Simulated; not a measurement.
## How ZnS relaxes around defects on S sites

Host: ZnS (space group P6_3mc), a cell from the COD. Each run holds one defect in a supercell and relaxes the ions at the host's lattice; DFT with the program (plane waves and PAW, scalar-relativistic, PBE). Charged cells have a uniform background.

```
  defect  cell charge  atoms in the cell  neighbours in the host (Å)  after relaxing (Å)  change (%)  gap on the mesh (eV)
 vacancy           +2                 31                4 Zn at 2.34           2.78–2.93       +20.2                   1.3
 O for S            0                 32                4 Zn at 2.34           2.08–2.11       -10.2                   1.4
Se for S            0                 32                4 Zn at 2.34                2.42        +3.3                   2.1
Br for S           +1                 32                4 Zn at 2.34           2.59–2.66       +11.3                   2.1
Te for S            0                 32                4 Zn at 2.34                   ?           ?                     ?
```

Question: Estimate the withheld values for Te for S.

Answer: after relaxing (Å): 2.53–2.55; change (%): +8.2; gap on the mesh (eV): 1.7. The neighbours move outwards for vacancy (+2), Se for S, Br for S (+1) and Te for S. They move inwards for O for S. The widest shell is that of vacancy (+2) (+20.2 %), the tightest that of O for S (-10.2 %).

The perfect cells hold 32 atoms, so the defects feel their images. The atoms started on their sites, so minima off the site may be missed. Runs in which the defect rebuilt its surroundings (a neighbour moved by more than 0.75 Å, or the shell split) are left out, so the table shows the tamer cases.

Timing: 5 timed runs behind this (inputs of 31 to 32 atoms) needed 1.8 to 8.7 min of wall time each (median 3.6 min), on one thread of various AMD EPYC, Arm Neoverse and Intel Xeon processors. Launch command: `dft run input.yaml --threads 1 --pin off --max-ram 3072MiB --backend cpu --events-out ev --progress --plain --runs-dir out`. The machines were shared, so the times are rough. The program was a development build.
